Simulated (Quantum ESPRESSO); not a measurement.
ZrO2: single point with PBE

The system is ZrO2.

```xyz
6
Lattice="4.8677 0.0000 0.0000 0.0000 4.8677 0.0000 0.0000 0.0000 3.2588" Properties=species:S:1:pos:R:3 pbc="T T T"
Zr    2.4074    2.4841    1.6262
Zr   -0.0444   -0.0485   -0.0272
O     1.4929    3.3339   -0.0148
O     3.9729    3.8999    1.6266
O     0.9727    0.9510    1.6741
O     3.3903    1.4997   -0.0024
```

The cell comes from a database or a generator and needn't be the stable form of this composition.

The cell isn't the ideal one: atoms moved at random, drawn with an rms of 0.05 Å.

* Program: Quantum ESPRESSO 7.5
* Task: single point
* Functional: PBE
* Potentials or basis: SSSP 1.3 efficiency PBE
* Cutoff: 748 eV
* Density cutoff: 5987 eV
* k mesh: 6 × 6 × 8
* Occupations: fermi-dirac, width 0.05 eV
* Spin: no spin polarisation
* Mixing beta: 0.5
* Most SCF iterations: 120
* SCF threshold: 1.2e-09 Ry

```json
{"Pressure": "3.4 GPa", "Largest force": "1.679 eV/Å", "Band gap on the k mesh": "3.46 eV, indirect (least direct gap 3.59 eV)"}
```

Forces on the atoms (eV/Å):
```
Zr   0.137 -1.509 -0.075
Zr   0.644  1.541  0.175
O   -0.362  0.786  0.214
O   -0.380 -0.176 -0.030
O   -0.227 -0.427 -0.308
O    0.188 -0.214  0.025
```

Stress tensor (GPa, compression positive):
```
 3.13  0.38 -0.32
 0.38  2.38  0.16
-0.32  0.16  4.55
```

Levels at points of the mesh, in eV from the valence-band top:
```csv
k point,band 20,band 21,band 22,band 23,band 24,band 25,band 26,band 27,band 28,band 29
"(0.00, 0.00, 0.00)",-1.51,-0.80,-0.77,-0.65,0.00,3.59,3.81,4.34,4.54,4.60
"(0.00, 0.00, -0.50)",-2.09,-1.98,-1.94,-0.95,-0.91,4.56,4.76,4.88,4.96,5.31
"(0.00, -0.50, 0.00)",-2.52,-1.46,-1.34,-1.15,-0.42,4.08,4.26,5.05,5.21,5.39
"(0.00, -0.50, -0.50)",-1.91,-1.57,-1.48,-1.01,-0.96,3.46,3.55,5.15,5.25,5.86
"(-0.50, -0.50, 0.00)",-1.73,-1.13,-1.09,-0.87,-0.86,3.62,3.71,4.58,4.66,5.55
"(-0.50, -0.50, -0.50)",-1.97,-1.28,-1.18,-0.55,-0.50,4.16,4.33,4.90,4.96,5.37
"(-0.50, 0.00, 0.00)",-2.48,-1.46,-1.34,-0.82,-0.67,4.10,4.21,5.02,5.24,5.43
"(-0.50, 0.00, 0.50)",-1.85,-1.68,-1.63,-0.93,-0.88,3.46,3.57,5.18,5.21,5.86
```

Wall time 5.9 min on 1 thread of Arm Neoverse V1, on a shared host, peak memory 0.58 GiB.

A k mesh can miss the band edges.
